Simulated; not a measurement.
# NaCuO2 (C2/m): bands and what follows from them, part 2 of 2

What do the bands of NaCuO2 (C2/m) imply? The runs give effective masses and transport coefficients.

DFT PBEsol, scalar-relativistic, plane waves, PAW. Earlier steps stand in the parts before.

### Step 4. Levels about the band edges

The input, input.yaml:

```yaml
crystal:
  lattice:
    - [3.2112446766, -1.3723344114, -0.041891864]
    - [3.2112446766, 1.3723344114, -0.041891864]
    - [-3.2243855809, 0.0, 5.2382878092]
  atoms:
    - { symbol: Na, position: [0.5, 0.5, 0.5] }
    - { symbol: Cu, position: [0.0, 0.0, 0.0] }
    - { symbol: O, position: [0.6579978841, 0.6579978841, 0.2291926489] }
    - { symbol: O, position: [0.3420021159, 0.3420021159, 0.7708073511] }
basis:
  ecutwfc: 420
  ecutrho_ratio: 4
kpoints:
  mp_grid: { grid: [10, 10, 4] }
hamiltonian:
  xc: pbesol
scf:
  occupations: { method: gaussian, width: 0.05 }
output:
  forces: true
  stress: true
  eigenvalues: true
  eigenstates:
    kpoints:
      - [0.0, 0.0, -0.5]
      - [0.006133026, 0.006133026, -0.506158123]
      - [-0.006133026, -0.006133026, -0.493841877]
      - [-0.002620966, 0.002620966, -0.5]
      - [0.002620966, -0.002620966, -0.5]
      - [-8.0008e-05, -8.0008e-05, -0.489995607]
      - [8.0008e-05, 8.0008e-05, -0.510004393]
      - [0.002483401, 0.006190007, -0.50435445]
      - [-0.002483401, -0.006190007, -0.49564555]
      - [0.00428013, 0.00428013, -0.497280276]
      - [-0.00428013, -0.00428013, -0.502719724]
      - [-0.001909876, 0.001796729, -0.492925826]
      - [0.001909876, -0.001796729, -0.507074174]
      - [0.001981496, 0.005007927, -0.497779355]
      - [-0.001981496, -0.005007927, -0.502220645]
      - [0.139914765, -0.135142208, -0.502010019]
      - [0.14604779, -0.129009183, -0.508168142]
      - [0.133781739, -0.141275234, -0.495851897]
      - [0.137293799, -0.132521242, -0.502010019]
      - [0.142535731, -0.137763174, -0.502010019]
      - [0.139834757, -0.135222216, -0.492005627]
      - [0.139994772, -0.135062201, -0.512014412]
      - [0.142398166, -0.128952202, -0.50636447]
      - [0.137431364, -0.141332215, -0.497655569]
      - [0.144194895, -0.130862078, -0.499290296]
      - [0.135634635, -0.139422338, -0.504729743]
      - [0.138004888, -0.133345479, -0.494935845]
      - [0.141824641, -0.136938937, -0.509084193]
      - [0.141896261, -0.130134281, -0.499789374]
      - [0.137933269, -0.140150135, -0.504230664]
    de_dk: true
    e_range: [-0.838184463665, 0.7974083975444]
```

Started as:

```bash
> dft run input.yaml --threads 4 --pin off --max-ram 9216MiB --backend cpu --events-out ev --progress --plain --runs-dir out
```

The log of the run:

```text
Warning: RAYON_NUM_THREADS=4 ignored (pool sized by the plan → 4); use --threads N
Engine: dft, x86_64-unknown-linux-gnu
Pseudopotentials: kind: paw
Pseudopotential: Na, paw, valence charge 9, recommended cutoff 420 eV (normal), Na.paw
Pseudopotential: Cu, paw, valence charge 19, recommended cutoff 420 eV (normal), Cu.paw
Pseudopotential: O, paw, valence charge 6, recommended cutoff 420 eV (normal), O.paw
Functional definition: PBEsol
  exchange = pbesol_x
  correlation = pbesol_c
Crystal: 4 atoms, lattice volume = 45.798 Å³
Basis set: ecut = 420 eV, 891 PW (Γ), exchange–correlation on 48×48×90 points (8 copies of the dense FFT grid, shifted against one another)
Bands: 24, of which v1, the nominal top of the filled ones, is band 20 counted from 1 (19 counted from 0)
Symmetry: 4 space group operations
Space group: C2/m (ITA 12), of the structure as read, at distance tolerance 3.6e-5 Å
k-points: 117 of 400
Non-local potential: Na, projectors of the file, l = 0: 3, l = 1: 2, l = 2: 1
Non-local potential: Cu, projectors of the file, l = 0: 3, l = 1: 2, l = 2: 3, l = 3: 1
Non-local potential: O, projectors of the file, l = 0: 2, l = 1: 2, l = 2: 1
PAW form: soft (Blöchl's): semilocal exchange-correlation on the pseudo side does not see the compensation charge
PAW frozen core: Na, regenerated for the run's functional, and the local potential with it (the file was generated under x = pbe(κ = 0.804, μ = 0.2195149727645171), c = pbe(β = 0.06672455060314922))
PAW frozen core: Cu, regenerated for the run's functional, and the local potential with it (the file was generated under x = pbe(κ = 0.804, μ = 0.2195149727645171), c = pbe(β = 0.06672455060314922))
PAW frozen core: O, regenerated for the run's functional, and the local potential with it (the file was generated under x = pbe(κ = 0.804, μ = 0.2195149727645171), c = pbe(β = 0.06672455060314922))
PAW one-centre angular grid: Na, 110 points (default); XC on 64 Gauss nodes
PAW one-centre angular grid: Cu, 590 points (default); XC on 64 Gauss nodes
PAW one-centre angular grid: O, 110 points (default); XC on 64 Gauss nodes
Initial density: superposition of atomic densities (neutral atoms: chi_scale 0, normalization atom), corrected by the library's trained network
Initial wavefunctions: pseudopotential atomic-orbital guess
Functional: x = pbesol(κ = 0.804, μ = 0.12345679012345678), c = pbesol(β = 0.046)
SCF iter   1: F=—  HF=-9185.291443 eV  |F-HF|=—  |Δ(HF+E_count)|=         —  Δρ=1.58e-2  dr2=7.54e-2  ethr=1.77e-3  ⟨swp⟩=5.9  Hψ=11658  notcnv=0
preconditioner: auto → Resta (q_TF=auto, 2.667 Å⁻¹)  ε∞=4.9  [insulator: Δε(μ)=0.516 eV  Ē_g=15.147 eV  σ=0.050 eV  W_gap=1.00  n_scr=18 (ndim 8)  ℏωp=30.1 eV  f_vac=0.083  D(μ)=0.00/eV (n_scr^D=0)  ε∞_Penn≈4.9]
SCF iter   2: F=—  HF=-9185.268422 eV  |F-HF|=—  |Δ(HF+E_count)|=   2.30e-2  Δρ=4.56e-3  dr2=5.64e-3  ethr=1.88e-4  ⟨swp⟩=2.1  Hψ=5439  notcnv=0
SCF iter   3: F=—  HF=-9185.268953 eV  |F-HF|=—  |Δ(HF+E_count)|=   5.31e-4  Δρ=6.74e-3  dr2=1.36e-2  ethr=1.41e-5  ⟨swp⟩=2.0  Hψ=5604  notcnv=0
SCF iter   4: F=—  HF=-9185.266791 eV  |F-HF|=—  |Δ(HF+E_count)|=   2.16e-3  Δρ=1.15e-3  dr2=3.48e-4  ethr=1.41e-5  ⟨swp⟩=2.0  Hψ=4162  notcnv=0
SCF iter   5: F=—  HF=-9185.266748 eV  |F-HF|=—  |Δ(HF+E_count)|=   4.36e-5  Δρ=4.06e-4  dr2=5.65e-5  ethr=8.70e-7  ⟨swp⟩=2.4  Hψ=4492  notcnv=0
SCF iter   6: F=—  HF=-9185.266767 eV  |F-HF|=—  |Δ(HF+E_count)|=   1.95e-5  Δρ=1.23e-4  dr2=4.69e-6  ethr=1.41e-7  ⟨swp⟩=2.6  Hψ=4206  notcnv=0
SCF iter   7: F=—  HF=-9185.266772 eV  |F-HF|=—  |Δ(HF+E_count)|=   4.96e-6  Δρ=4.39e-5  dr2=7.11e-7  ethr=1.17e-8  ⟨swp⟩=2.0  Hψ=4587  notcnv=0
SCF iter   8: F=—  HF=-9185.266776 eV  |F-HF|=—  |Δ(HF+E_count)|=   4.20e-6  Δρ=2.36e-5  dr2=2.09e-7  ethr=1.78e-9  ⟨swp⟩=1.0  Hψ=2808  notcnv=0
SCF iter   9: F=—  HF=-9185.266776 eV  |F-HF|=—  |Δ(HF+E_count)|=   1.07e-8  Δρ=3.18e-6  dr2=3.77e-9  ethr=5.23e-10  ⟨swp⟩=2.4  Hψ=3873  notcnv=0
SCF iter  10: F=—  HF=-9185.266776 eV  |F-HF|=—  |Δ(HF+E_count)|=  4.18e-10  Δρ=5.42e-7  dr2=1.52e-10  ethr=9.43e-12  ⟨swp⟩=2.2  Hψ=4222  notcnv=0
SCF iter  11: F=—  HF=-9185.266776 eV  |F-HF|=—  |Δ(HF+E_count)|=  8.55e-11  Δρ=1.61e-7  dr2=1.15e-11  ethr=1.00e-12  ⟨swp⟩=1.4  Hψ=3009  notcnv=0
SCF iter  12: F=-9185.266776 eV  HF=-9185.266776 eV  |F-HF|=3.64e-12  |Δ(HF+E_count)|=  9.09e-12  Δρ=1.13e-7  dr2=4.14e-12  ethr=1.00e-12  ⟨swp⟩=5.0  Hψ=12164  notcnv=0
SCF 1 converged in 12 iterations: F = -9185.266776 eV  dr2 = 4.14e-12
NSCF: frozen V_eff on 30 k-points
SCF converged after 12 iterations
Free energy (F): -9185.266776 eV
Harris-Foulkes:  -9185.266776 eV  (|F-HF|=3.64e-12)
Internal energy: -9185.266776 eV  (E = F + TS)
E sigma→0 (E₀):  -9185.266776 eV
Fermi energy:    7.005131 eV
--- Per-component energies (eV) ---
  E_band       = -728.689494
  E_kinetic    = 765.655319
  E_local      = -7281.667460  (includes V_loc(G=0)·N_el)
  E_nonlocal   = 593.919119
  E_hartree    = 3041.057596
  E_xc         = -273.051366
  E_vxc        = -351.899554  (∫ρ·V_xc dr)
  E_paw        = -2172.080507  (= ΣΔE_a)
  E_vpaw       = -536.817125  (= ΣTr[D̂ρ^β])
  E_aug_tail   = 0.004993  (compensation charges beyond the density's cutoff)
  E_ewald      = -3859.435942
  E_core_change = 0.331472  (= ΣΔE_core)
  E_smearing   = -0.000000  (= −TS)
  E_closure    = -0.000000  (closes the sum)
  Σ components = -9185.266776   (vs F -9185.266776, Δ=0.00e0)
--- Forces (eV/Å), atoms counted from 1 ---
  atom   1  Na     0.00000000    -0.00000000     0.00000000
  atom   2  Cu     0.00000000    -0.00000000    -0.00000000
  atom   3  O     -0.04256238     0.00000000    -0.18613231
  atom   4  O      0.04256238     0.00000000     0.18613231
  max |Σ_I F_I| component: 2.78e-17 eV/Å
--- Stress (GPa, compression-positive) ---
        0.585939       0.000000      -0.397777
        0.000000      -1.405215      -0.000000
       -0.397778      -0.000000      -0.880846
  P = ⅓ Tr σ = -0.5667 GPa (-5.667 kbar)
--- Band table (eV; the first three rows and the last of 117) ---
  k-point 0: bands = ["-105.8846", "-63.7431", "-63.7168", "-62.6481", "-42.5378", "-14.6933", "-14.5732", "-14.5332", "-11.4745", "-9.9795", "0.5836", "1.3132", "3.2289", "4.0713", "4.4424", "4.8435", "4.9328", "5.2479", "5.7150", "6.6866", "8.5774", "10.7084", "14.7914", "16.7235"]
  k-point 1: bands = ["-105.8846", "-63.7431", "-63.7168", "-62.6481", "-42.5378", "-14.7033", "-14.5733", "-14.5332", "-11.3629", "-10.1149", "0.8570", "1.3237", "3.2461", "4.0790", "4.4425", "4.6508", "4.9499", "5.1999", "5.3144", "6.7330", "8.6301", "11.2948", "13.9914", "17.5651"]
  k-point 2: bands = ["-105.8846", "-63.7431", "-63.7169", "-62.6481", "-42.5378", "-14.7131", "-14.5734", "-14.5332", "-11.2229", "-10.2784", "1.1851", "1.3343", "3.2748", "4.1327", "4.2252", "4.4426", "4.9422", "5.1109", "5.1528", "6.7669", "8.6815", "12.1442", "13.0820", "18.1926"]
  k-point 116: bands = ["-105.8846", "-63.7433", "-63.7168", "-62.6493", "-42.5336", "-14.7501", "-14.6148", "-14.5403", "-11.1147", "-9.9839", "0.8626", "1.2930", "2.6340", "2.6966", "4.3962", "4.5417", "5.1174", "5.5381", "5.5749", "6.3605", "8.5575", "13.3566", "15.0280", "15.8652"]
```

Wall time 4.8 s (4 threads of Intel Xeon Platinum 8175M at 2.50GHz (Skylake/Cascade Lake), shared host); peak memory 0.46 GiB.

This gives: volume 11.450 Å³/atom, pressure -0.57 GPa, gap on the mesh 0.48 eV.

### Step 5. Masses at the band edges

Effective masses from the curvatures, in electron masses (holes for the valence edge):

| edge | band from the edge | degeneracy | x | y | z | [110] | [111] |
| --- | --- | --- | --- | --- | --- | --- | --- |
| valence | 1 | 1 | 1.72 | 2.89 | 9.25 | 2.16 | 2.44 |
| conduction | 1 | 1 | 3.41 | 0.45 | 0.73 | 0.79 | 0.71 |

The edges lie at k = (0.00, 0.00, -0.50) and (0.14, -0.14, -0.50).

### Step 6. States of the whole zone by energy, transport at constant relaxation time

The input, input.yaml:

```yaml
crystal:
  lattice:
    - [3.2112446766, -1.3723344114, -0.041891864]
    - [3.2112446766, 1.3723344114, -0.041891864]
    - [-3.2243855809, 0.0, 5.2382878092]
  atoms:
    - { symbol: Na, position: [0.5, 0.5, 0.5] }
    - { symbol: Cu, position: [0.0, 0.0, 0.0] }
    - { symbol: O, position: [0.6579978841, 0.6579978841, 0.2291926489] }
    - { symbol: O, position: [0.3420021159, 0.3420021159, 0.7708073511] }
basis:
  ecutwfc: 420
  ecutrho_ratio: 4
kpoints:
  mp_grid: { grid: [10, 10, 4] }
hamiltonian:
  xc: pbesol
scf:
  occupations: { method: gaussian, width: 0.05 }
output:
  forces: true
  stress: true
  eigenvalues: true
  states_by_energy: { minimum_broadening: 0.05 }
```

Started as:

```bash
> dft run input.yaml --threads 4 --pin off --max-ram 9216MiB --backend cpu --events-out ev --progress --plain --runs-dir out
```

The log of the run:

```text
Warning: RAYON_NUM_THREADS=4 ignored (pool sized by the plan → 4); use --threads N
Engine: dft, x86_64-unknown-linux-gnu
Pseudopotentials: kind: paw
Pseudopotential: Na, paw, valence charge 9, recommended cutoff 420 eV (normal), Na.paw
Pseudopotential: Cu, paw, valence charge 19, recommended cutoff 420 eV (normal), Cu.paw
Pseudopotential: O, paw, valence charge 6, recommended cutoff 420 eV (normal), O.paw
Functional definition: PBEsol
  exchange = pbesol_x
  correlation = pbesol_c
Crystal: 4 atoms, lattice volume = 45.798 Å³
Basis set: ecut = 420 eV, 891 PW (Γ), exchange–correlation on 48×48×90 points (8 copies of the dense FFT grid, shifted against one another)
Bands: 24, of which v1, the nominal top of the filled ones, is band 20 counted from 1 (19 counted from 0)
Symmetry: 4 space group operations
Space group: C2/m (ITA 12), of the structure as read, at distance tolerance 3.6e-5 Å
k-points: 117 of 400
Non-local potential: Na, projectors of the file, l = 0: 3, l = 1: 2, l = 2: 1
Non-local potential: Cu, projectors of the file, l = 0: 3, l = 1: 2, l = 2: 3, l = 3: 1
Non-local potential: O, projectors of the file, l = 0: 2, l = 1: 2, l = 2: 1
PAW form: soft (Blöchl's): semilocal exchange-correlation on the pseudo side does not see the compensation charge
PAW frozen core: Na, regenerated for the run's functional, and the local potential with it (the file was generated under x = pbe(κ = 0.804, μ = 0.2195149727645171), c = pbe(β = 0.06672455060314922))
PAW frozen core: Cu, regenerated for the run's functional, and the local potential with it (the file was generated under x = pbe(κ = 0.804, μ = 0.2195149727645171), c = pbe(β = 0.06672455060314922))
PAW frozen core: O, regenerated for the run's functional, and the local potential with it (the file was generated under x = pbe(κ = 0.804, μ = 0.2195149727645171), c = pbe(β = 0.06672455060314922))
PAW one-centre angular grid: Na, 110 points (default); XC on 64 Gauss nodes
PAW one-centre angular grid: Cu, 590 points (default); XC on 64 Gauss nodes
PAW one-centre angular grid: O, 110 points (default); XC on 64 Gauss nodes
Initial density: superposition of atomic densities (neutral atoms: chi_scale 0, normalization atom), corrected by the library's trained network
Initial wavefunctions: pseudopotential atomic-orbital guess
Functional: x = pbesol(κ = 0.804, μ = 0.12345679012345678), c = pbesol(β = 0.046)
SCF iter   1: F=—  HF=-9185.291443 eV  |F-HF|=—  |Δ(HF+E_count)|=         —  Δρ=1.58e-2  dr2=7.54e-2  ethr=1.77e-3  ⟨swp⟩=5.9  Hψ=11658  notcnv=0
preconditioner: auto → Resta (q_TF=auto, 2.667 Å⁻¹)  ε∞=4.9  [insulator: Δε(μ)=0.516 eV  Ē_g=15.147 eV  σ=0.050 eV  W_gap=1.00  n_scr=18 (ndim 8)  ℏωp=30.1 eV  f_vac=0.083  D(μ)=0.00/eV (n_scr^D=0)  ε∞_Penn≈4.9]
SCF iter   2: F=—  HF=-9185.268422 eV  |F-HF|=—  |Δ(HF+E_count)|=   2.30e-2  Δρ=4.56e-3  dr2=5.64e-3  ethr=1.88e-4  ⟨swp⟩=2.1  Hψ=5439  notcnv=0
SCF iter   3: F=—  HF=-9185.268953 eV  |F-HF|=—  |Δ(HF+E_count)|=   5.31e-4  Δρ=6.74e-3  dr2=1.36e-2  ethr=1.41e-5  ⟨swp⟩=2.0  Hψ=5604  notcnv=0
SCF iter   4: F=—  HF=-9185.266791 eV  |F-HF|=—  |Δ(HF+E_count)|=   2.16e-3  Δρ=1.15e-3  dr2=3.48e-4  ethr=1.41e-5  ⟨swp⟩=2.0  Hψ=4162  notcnv=0
SCF iter   5: F=—  HF=-9185.266748 eV  |F-HF|=—  |Δ(HF+E_count)|=   4.36e-5  Δρ=4.06e-4  dr2=5.65e-5  ethr=8.70e-7  ⟨swp⟩=2.4  Hψ=4492  notcnv=0
SCF iter   6: F=—  HF=-9185.266776 eV  |F-HF|=—  |Δ(HF+E_count)|=   2.85e-5  Δρ=1.23e-4  dr2=4.69e-6  ethr=1.41e-7  ⟨swp⟩=2.6  Hψ=4205  notcnv=0
SCF iter   7: F=—  HF=-9185.266776 eV  |F-HF|=—  |Δ(HF+E_count)|=   6.14e-8  Δρ=4.39e-5  dr2=7.11e-7  ethr=1.17e-8  ⟨swp⟩=2.0  Hψ=4587  notcnv=0
SCF iter   8: F=—  HF=-9185.266776 eV  |F-HF|=—  |Δ(HF+E_count)|=   1.44e-7  Δρ=2.36e-5  dr2=2.09e-7  ethr=1.78e-9  ⟨swp⟩=1.0  Hψ=2808  notcnv=0
SCF iter   9: F=-9185.266776 eV  HF=-9185.266776 eV  |F-HF|=7.57e-10  |Δ(HF+E_count)|=   1.06e-8  Δρ=3.20e-6  dr2=3.85e-9  ethr=2.50e-10  ⟨swp⟩=4.0  Hψ=9802  notcnv=0
SCF 1 converged in 9 iterations: F = -9185.266776 eV  dr2 = 3.85e-9
NSCF: frozen V_eff on 8 k-points
SCF converged after 9 iterations
Free energy (F): -9185.266776 eV
Harris-Foulkes:  -9185.266776 eV  (|F-HF|=7.57e-10)
Internal energy: -9185.266776 eV  (E = F + TS)
E sigma→0 (E₀):  -9185.266776 eV
Fermi energy:    7.005128 eV
--- Per-component energies (eV) ---
  E_band       = -728.689998
  E_kinetic    = 765.655111
  E_local      = -7281.669514  (includes V_loc(G=0)·N_el)
  E_nonlocal   = 593.919555
  E_hartree    = 3041.059545
  E_xc         = -273.051295
  E_vxc        = -351.899462  (∫ρ·V_xc dr)
  E_paw        = -2172.080701  (= ΣΔE_a)
  E_vpaw       = -536.815364  (= ΣTr[D̂ρ^β])
  E_aug_tail   = 0.004993  (compensation charges beyond the density's cutoff)
  E_ewald      = -3859.435942
  E_core_change = 0.331472  (= ΣΔE_core)
  E_smearing   = -0.000000  (= −TS)
  E_closure    = 0.000000  (closes the sum)
  Σ components = -9185.266776   (vs F -9185.266776, Δ=0.00e0)
--- Forces (eV/Å), atoms counted from 1 ---
  atom   1  Na     0.00000000    -0.00000000     0.00000000
  atom   2  Cu     0.00000000    -0.00000000     0.00000000
  atom   3  O     -0.04255945     0.00000000    -0.18609471
  atom   4  O      0.04255945     0.00000000     0.18609471
  max |Σ_I F_I| component: 9.35e-29 eV/Å
--- Stress (GPa, compression-positive) ---
        0.586109       0.000000      -0.397720
        0.000000      -1.404914      -0.000000
       -0.397717      -0.000000      -0.880588
  P = ⅓ Tr σ = -0.5665 GPa (-5.665 kbar)
--- Band table (eV; the first three rows and the last of 117) ---
  k-point 0: bands = ["-105.8846", "-63.7431", "-63.7169", "-62.6481", "-42.5378", "-14.6934", "-14.5732", "-14.5332", "-11.4745", "-9.9794", "0.5836", "1.3132", "3.2289", "4.0713", "4.4424", "4.8435", "4.9328", "5.2479", "5.7151", "6.6866", "8.5774", "10.7084", "14.7914", "16.7235"]
  k-point 1: bands = ["-105.8846", "-63.7431", "-63.7169", "-62.6481", "-42.5378", "-14.7033", "-14.5733", "-14.5332", "-11.3629", "-10.1149", "0.8569", "1.3237", "3.2461", "4.0790", "4.4425", "4.6508", "4.9499", "5.2000", "5.3145", "6.7330", "8.6301", "11.2948", "13.9914", "17.5651"]
  k-point 2: bands = ["-105.8846", "-63.7432", "-63.7169", "-62.6482", "-42.5378", "-14.7131", "-14.5734", "-14.5332", "-11.2229", "-10.2784", "1.1851", "1.3343", "3.2747", "4.1327", "4.2252", "4.4426", "4.9422", "5.1108", "5.1528", "6.7669", "8.6816", "12.1442", "13.0820", "18.1926"]
  k-point 116: bands = ["-105.8846", "-63.7433", "-63.7168", "-62.6493", "-42.5337", "-14.7501", "-14.6149", "-14.5404", "-11.1147", "-9.9839", "0.8625", "1.2930", "2.6340", "2.6966", "4.3962", "4.5417", "5.1174", "5.5381", "5.5749", "6.3605", "8.5575", "13.3566", "15.0280", "15.8652"]
```

Wall time 9.3 min (4 threads of Intel Xeon Platinum 8175M at 2.50GHz (Skylake/Cascade Lake), shared host); peak memory 1.3 GiB.

This gives: volume 11.450 Å³/atom, pressure -0.57 GPa, gap on the mesh 0.48 eV.

A script then sums the file of states by energy over Fermi windows, for rigid-band transport at a constant relaxation time τ. Negative carriers are holes, and the chemical potential counts from the run's Fermi level:

| T (K) | electrons added (10¹⁹ cm⁻³) | chemical potential (eV) | σ/τ xx (10²⁰/Ω m s) | Seebeck xx (μV/K) | Seebeck zz (μV/K) | Lorenz xx (10⁻⁸ V²/K²) |
| --- | --- | --- | --- | --- | --- | --- |
| 600 | 1 | 0.055 | 0.00102 | -23 | -438 | 28.32 |
| 600 | -1 | 0.001 | 0.00122 | 388 | -473 | 19.86 |
| 600 | 10 | 0.158 | 0.00423 | -233 | -290 | 2.68 |
| 600 | -10 | -0.096 | 0.00627 | 434 | 80 | 1.83 |
| 600 | 100 | 0.329 | 0.0267 | -74 | -130 | 1.46 |
| 600 | -100 | -0.222 | 0.0587 | 245 | 197 | 1.19 |
| 900 | 1 | 0.057 | 0.00585 | 185 | -358 | 16.77 |
| 900 | -1 | 0.047 | 0.00609 | 223 | -365 | 15.60 |
| 900 | 10 | 0.104 | 0.00595 | 11 | -319 | 15.93 |
| 900 | -10 | 0.002 | 0.0083 | 329 | -382 | 8.85 |
| 900 | 100 | 0.293 | 0.021 | -98 | -171 | 1.73 |
| 900 | -100 | -0.158 | 0.0497 | 270 | 26 | 1.15 |

### Step 7. Outcome

The summary covers parts 1 to 2.

| quantity | value |
| --- | --- |
| mass at the valence edge, x y z | 1.72 2.89 9.25 |
| mass at the conduction edge, x y z | 3.41 0.45 0.73 |
| largest S²σ/τ along x | at 900 K with 100 × 10¹⁹ cm⁻³ holes, S = 270 μV/K |

What this shows: Electrons are lighter than the top holes: the harmonic means over x, y and z are 0.77 and 2.90. Among the cases computed, S²σ/τ along x is largest at 900 K for hole doping of 100 × 10¹⁹ cm⁻³. That is the edge of the range tried, not a located peak. The gap is the Kohn–Sham one, unshifted (where it is too small, thermally excited carriers are overstated).
